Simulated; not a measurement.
## Fe on a Ga site in Ga2O3

Theory: DFT PBEsol, scalar-relativistic, plane waves, PAW. Settings: 420 eV cutoff, 2×2×2 k-mesh, shifted by half a step, Gaussian smearing of 0.01 eV, collinear spin.

Host crystal, relaxed:

```xyz
10
Lattice="6.1387 -1.5237 0.0036 6.1387 1.5237 0.0036 -1.3804 0.0000 5.6442" Properties=species:S:1:pos:R:3 pbc="T T T"
Ga    3.2437    0.0000    3.8711
Ga    7.6533    0.0000    1.7803
Ga   10.8836    0.0000    1.1614
Ga    0.0133    0.0000    4.4900
O     5.1578    0.0000    4.2033
O     5.7392    0.0000    1.4481
O     9.5472    0.0000    2.4738
O     1.3498    0.0000    3.1776
O     1.8779    0.0000    0.6198
O     9.0191    0.0000    5.0317
```

Supercell of 40 atoms, rows in host cell vectors: 0 -1 -1; -2 1 0; -2 2 -1. Atoms relax at the host's cell from a start displaced at random by 0.05 Å near the defect, so other minima may exist. The cell is small, so energies carry finite-size errors of tenths of an eV. The host's Kohn–Sham gap is 2.22 eV. Atoms are taken from and returned to the elements' standard states.

Defect: Fe on a Ga site set at (0.341, 0.341, 0.685) of the host cell. Before relaxation its nearest neighbours are 1 O at 1.94 Å, 2 O at 1.95 Å, 1 O at 2.02 Å, 2 O at 2.08 Å.

| charge | E_f at the valence band top (eV) | moment (μB) | largest move (Å) | atoms near the site |
| --- | --- | --- | --- | --- |
| 0 | 2.11 | 5.00 | 0.06 | 2 O at 1.94 Å, 1 O at 1.95 Å, 1 O at 2.07 Å, 2 O at 2.14 Å |

Cost: 2 runs of about 21 core-minutes in all, on Intel Xeon Processor @ 2.50GHz (Skylake/Cascade Lake) (shared hosts).